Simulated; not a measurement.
# From the elastic tensor of ScAl at 5 GPa (stress–strain coefficients) to moduli and sound speeds

Level of theory: DFT PBE, scalar-relativistic, plane waves, PAW. Settings: 420 eV plane-wave cutoff, Γ-centred 12×12×12 mesh, Fermi-Dirac smearing of 0.15 eV. No spin polarisation.

The structure is cubic, space group Pm-3m (No. 221). The conventional cell has a = 3.317 Å, b = 3.317 Å, c = 3.317 Å, α = 90.00°, β = 90.00°, γ = 90.00°. Sc (site symmetry m-3m) is surrounded by 8 Al at 2.87 Å. Around Al (site symmetry m-3m) lie 8 Sc at 2.87 Å.

In a metal, frequencies and elastic constants depend on the k mesh and the smearing, soft modes and shear constants most. Other phases may be more stable at this pressure.

Relaxed-ion constants (GPa, on the Cartesian axes of the calculation):
```
111.3  86.2  86.2   0.0   0.0   0.0
 86.2 111.3  86.2   0.0   0.0   0.0
 86.2  86.2 111.3   0.0   0.0   0.0
  0.0   0.0   0.0 101.4   0.0   0.0
  0.0   0.0   0.0   0.0 101.4   0.0
  0.0   0.0   0.0   0.0   0.0 101.4
```

Density 3.275 g/cm³; 2 atoms in 36.48 Å³.

The values that follow are for a polycrystal of randomly turned grains, by Hill's mean where one number stands. In a crystal this anisotropic the Voigt and Reuss bounds lie far apart, so Hill's mean and the sound speeds and Debye temperature from it are rough.

With S = C⁻¹: B_V = (C11+C22+C33+2(C12+C13+C23))/9, G_V = (C11+C22+C33−C12−C13−C23+3(C44+C55+C66))/15, 1/B_R = S11+S22+S33+2(S12+S13+S23), 15/G_R = 4(S11+S22+S33−S12−S13−S23)+3(S44+S55+S66); Hill is their mean. Then v_l = √((B+4G/3)/ρ), v_t = √(G/ρ), v_m = [(2/v_t³+1/v_l³)/3]^(−1/3) and Θ = (ħ/k_B)·v_m·(6π²n/V)^(1/3) for n atoms in the volume V; E = 9BG/(3B+G), ν = (3B−2G)/(2(3B+G)) and A^U = 5G_V/G_R + B_V/B_R − 6.

```
Bulk modulus, Voigt / Reuss / Hill          : 94.5 / 94.5 / 94.5 GPa
Shear modulus, Voigt / Reuss / Hill         : 65.9 / 26.5 / 46.2 GPa
Young's modulus                             : 119 GPa
Poisson ratio                               : 0.290
Pugh ratio B/G                              : 2.05
Universal anisotropy index                  : 7.44
Longitudinal and transverse sound speeds    : 6904 and 3755 m/s
Debye temperature from the mean sound speed : 474 K
```

Whether ScAl exists in this form wasn't checked.

Cost: 1 run of about 0.74 core-minutes, on Arm Neoverse V1 (shared hosts).

The cubic lattice resists shear very unevenly: C44, at 101.4 GPa, nearly matches the bulk modulus, while C11 (111.3 GPa) exceeds C12 (86.2 GPa) only modestly, leaving the tetragonal shear soft. This follows from the CsCl-type geometry. The Sc–Al contacts run along the cube diagonals, so a C44 strain stretches or compresses them at first order, whereas a volume-conserving tetragonal strain leaves their lengths unchanged at that order. Resistance to the latter must come from more distant neighbours and angular forces. Young's modulus is therefore lowest along the cube axes and highest along the diagonals.

C12 lies below C44, the reverse of what central forces would give under compression, which suggests a directional part to the bonding, probably from Sc d–Al p hybridisation. This sits uneasily with the Pugh ratio of 2.05, usually read as ductile, so the elastic data don't settle the mechanical character. The lattice is stable against small homogeneous strains at this pressure, but that doesn't exclude phonon instabilities at finite wavevector.
